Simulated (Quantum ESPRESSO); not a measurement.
MgBr2 under changes of volume

One of the cells (26.232 Å³/atom); the others are scaled copies at fixed shape and fractional positions:

```
CELL_PARAMETERS angstrom
3.81000 0.00000 0.00000
-1.90500 3.29956 0.00000
0.00000 0.00000 6.26000
ATOMIC_POSITIONS crystal
Br 0.66667 0.33333 0.75000
Br 0.33333 0.66667 0.25000
Mg 0.00000 0.00000 0.00000
```

```yaml
Program: Quantum ESPRESSO 7.5
Functional: LDA
Potentials_or_basis: GBRV 1.5 LDA
Cutoff: 612 eV
Density_cutoff: 4898 eV
k_mesh: 8 × 8 × 5
Occupations: fermi-dirac, width 0.05 eV
Spin: no spin polarisation
```

```tsv
volume (Å³/atom)	energy over the lowest point (meV/atom)	pressure (GPa)	gap on the mesh (eV)	largest force (eV/Å)
24.658	0.00	-0.3	4.20	0.193
25.183	?	?	?	?
25.707	7.13	-2.0	4.01	0.398
26.232	14.58	-2.7	3.93	0.489
26.757	24.26	-3.3	3.85	0.574
27.281	35.91	-3.9	3.77	0.652
27.806	49.34	-4.4	3.70	0.726
```

**Question.** What does the run at 25.183 Å³/atom give?

**Answer.** Energy over the lowest point 2.17 meV/atom; pressure -1.2 GPa; gap on the mesh 4.10 eV; largest force 0.299 eV/Å.

Worked out: A Birch-Murnaghan fit of order 3 (a polynomial in V^(-2/3)) to the other rows has its minimum at 24.55 Å³/atom, just outside them, with B0 = V·E''(V) = 46 GPa and B' = 4.3 at fixed shape and positions, which overstates the stiffness. It gives 2.17 meV/atom at 25.183 Å³/atom, against the run's 2.17, and -dE/dV = -1.1 GPa, against -1.2. A straight line through the other rows of the gap, of slope -4.16 eV per unit of ln V (its deformation potential), gives 4.10 eV, against the run's 4.10.

Energies are extrapolated to zero smearing.

Caveats: an odd mesh through Γ misses points on the zone boundary, where band edges often lie; the cell's inner coordinates are idealised or old, which leaves forces on the atoms. Spin-orbit coupling on Br is left out.

Cost: 7 timed runs behind this (LDA single point; inputs of 3 atoms) took 25 to 27 s of wall time each (median 27 s), on 2 MPI ranks of AMD EPYC 7R43 (Zen 3). Launch command: `OMP_NUM_THREADS=1 mpirun -n 2 pw.x -nk 2 -in pw.in > pw.out`. The hosts were shared, so the times are rough.
